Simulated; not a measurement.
# Ca₂Ga₂GeO₇: field gradients at two levels of theory

Cell: a computed structure from the Materials Project (it need not be an observed phase), taken as it stands.

Space group P2_1 (No. 4); a = 5.2579, b = 7.9799, c = 7.9953 Å, β = 90.02°.

| site | Wyckoff | site symmetry | x | y | z |
| --- | --- | --- | --- | --- | --- |
| Ca1 | 2a | 1 | 0.5157 | 0.6582 | 0.5755 |
| Ca3 | 2a | 1 | 0.5138 | 0.3357 | 0.8963 |
| Ga5 | 2a | 1 | 0.0001 | 0.5005 | 0.2528 |
| Ga7 | 2a | 1 | 0.9671 | 0.8551 | 0.3954 |
| Ge | 2a | 1 | 0.9577 | 0.1437 | 0.1063 |
| O11 | 2a | 1 | 0.1987 | 0.5057 | 0.7519 |
| O13 | 2a | 1 | 0.3091 | 0.8602 | 0.3864 |
| O15 | 2a | 1 | 0.2875 | 0.1413 | 0.1051 |
| O17 | 2a | 1 | 0.2043 | 0.5920 | 0.0840 |
| O19 | 2a | 1 | 0.2123 | 0.4088 | 0.4103 |
| O21 | 2a | 1 | 0.7853 | 0.6626 | 0.3343 |
| O23 | 2a | 1 | 0.7984 | 0.3361 | 0.1521 |

One atom of each set is listed.

First run. All values are calculated (DFT, PBE, plane waves and PAW, scalar-relativistic, 420 eV cutoff, Γ-centred 4×3×3 k-points, Fermi–Dirac smearing 0.02 eV), not measured.

| site | V_zz (10²¹ V/m²) | η |
| --- | --- | --- |
| Ca1 | -3.25 | 0.29 |
| Ca3 | -2.82 | 0.40 |
| Ga5 | 3.67 | 0.87 |
| Ga7 | -8.37 | 0.50 |
| Ge | -7.41 | 0.08 |
| O11 | 7.26 | 0.59 |
| O13 | 7.16 | 0.14 |
| O15 | 10.31 | 0.15 |
| O17 | 7.30 | 0.85 |
| O19 | -5.60 | 0.78 |
| O21 | -5.50 | 0.78 |
| O23 | 7.28 | 0.91 |

Second run. The same atoms and settings, except that the functional is r2SCAN and the cutoff is 500 eV.

Question: Given the first result, estimate the second.

Answer: 

```
site   V_zz     η  change of V_zz
 Ca1  -3.36  0.29           -0.11
 Ca3  -2.91  0.39           -0.09
 Ga5   3.73  0.91           +0.06
 Ga7  -8.73  0.49           -0.36
  Ge  -7.80  0.07           -0.39
 O11   7.18  0.58           -0.08
 O13   7.11  0.13           -0.05
 O15  10.41  0.14           +0.10
 O17   7.28  0.83           -0.02
 O19  -5.42  0.74           +0.18
 O21  -5.35  0.75           +0.15
 O23   7.24  0.89           -0.04
```

The largest change of V_zz is on Ge, from -7.41 to -7.80. In per cent, |V_zz| changes by +3 on Ca, +2 to +4 on Ga, +5 on Ge, -3 to +1 on O (all sites that start above 0.5).

For the second run: At this cell the principal stresses reach 5 GPa in size with r2SCAN, which can matter for small gradients. The largest force is 0.5 eV/Å, so the atoms aren't at the calculated equilibrium and relaxing them would move these values.

Of two timed runs behind this (inputs of 24 atoms), the shorter took 2 min of wall time and the longer 3.8 min, on one thread of Arm Neoverse V1. Launch command: `dft run input.yaml --threads 1 --pin off --max-ram 2560MiB --backend cpu --events-out ev --progress --plain --runs-dir out`. The hosts were shared, and the program was a development build.
